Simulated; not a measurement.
Structure: NaCoO2 (R-3m) from a database of computed structures, at its r2SCAN minimum. It is trigonal, R-3m (No. 166); conventional cell a = 2.882 Å, c = 15.481 Å, 9.28 Å³ an atom. Around Na lie 6 O at 2.31 Å; around Co lie 6 O at 1.93 Å; around O lie 3 Co at 1.93 Å and 3 Na at 2.31 Å.

```cif
data_structure
_symmetry_space_group_name_H-M 'R-3m:H'
_symmetry_Int_Tables_number 166
_cell_length_a 2.8815
_cell_length_b 2.8815
_cell_length_c 15.4805
_cell_angle_alpha 90.000
_cell_angle_beta 90.000
_cell_angle_gamma 120.000
_cell_volume 111.32
loop_
_atom_site_label
_atom_site_type_symbol
_atom_site_symmetry_multiplicity
_atom_site_Wyckoff_symbol
_atom_site_fract_x
_atom_site_fract_y
_atom_site_fract_z
_atom_site_occupancy
Na1 Na 3 a 0.00000 0.00000 0.00000 1
Co1 Co 3 b 0.33333 0.66667 0.16667 1
O1 O 6 c 0.00000 0.00000 0.23018 1
```

The questions ask for values computed with a PAW code on this geometry. No spin polarisation and no zero-point or thermal motion.

Given (10×10×10 mesh): With r2SCAN the valence top lies at k = (0.370, 0.370, -0.458) and the conduction bottom at k = (0.240, 0.240, -0.495), 1.77 eV higher; the smallest vertical gap, at k = (0.240, 0.240, -0.495), is 1.88 eV.

(1) How does the gap change from r2SCAN to LDA (10×10×10)?

(2) How does the gap change from r2SCAN to HSE06 (8×8×8)?

(3) How does the gap change from r2SCAN to DDH-PBE0 (8×8×8)?

(4) What does PBE0 give for the gap (8×8×8 mesh)?

(5) Roughly how does the cost of the DDH-PBE0 run (8×8×8) compare with r2SCAN's (10×10×10)?

(6) What are ε∞ and the Born charges with PBE?

(7) Relaxed again with PBEsol, is the cell stable at the zone centre, and where do its optical modes lie?

(8) What do these levels agree on?

Answers

(1) LDA gives an indirect gap of 0.75 eV, from k = (0.370, 0.370, -0.458) to k = (0.240, 0.240, -0.495); the least direct gap is 0.82 eV at k = (0.240, 0.240, -0.495). The gap differs by -1.02 eV from r2SCAN's.

(2) With HSE06 the valence top lies at k = (0.370, 0.370, -0.458) and the conduction bottom at k = (0.240, 0.240, -0.495), 4.10 eV higher; the smallest vertical gap, at k = (1/4, 1/4, -1/2), is 4.24 eV. The gap differs by +2.33 eV from r2SCAN's.

(3) With DDH-PBE0 the valence top lies at k = (0.370, 0.370, -0.458) and the conduction bottom at k = (0.240, 0.240, -0.495), 3.03 eV higher; the smallest vertical gap, at k = (1/4, 1/4, -1/2), is 3.13 eV. The share of exact exchange is 0.135. The gap differs by +1.26 eV from r2SCAN's.

(4) With PBE0 the valence top lies at k = (0.370, 0.370, -0.458) and the conduction bottom at k = (0.240, 0.240, -0.495), 4.88 eV higher; the smallest vertical gap, at k = (1/4, 1/4, -1/2), is 5.03 eV. The gap differs by +3.11 eV from r2SCAN's.

(5) About 40 times as much (10 core-minutes against 16 core-seconds, on 2 threads of Arm Neoverse V1 (shared host)).

(6) The clamped-ion dielectric constant comes out as 9.15 along x and y, 3.99 along z. Born charges, averaged over directions: Na +1.14, Co +2.06, O -1.60 e.

(7) The zone-centre optical frequencies run from 196 to 576 cm⁻¹, none imaginary (the rest of the zone wasn't tested). With the long-range field the highest mode reaches 598 cm⁻¹.

(8) Among these functionals the gap stays indirect.

Where an edge lies off the special points, it is a point of the mesh or the k point where a search put PBE's edge or least direct gap, reused for the other functionals, whose own edges may lie a little apart.

Coordinates of k points refer to the reciprocal vectors of the primitive cell of the runs.

PBE's own run along the path (1.03 eV) came before the search for the edges and missed one, so it isn't listed. Set aside, since their points miss a band edge that the other levels read or their mesh is too coarse: LC-ωPBE.
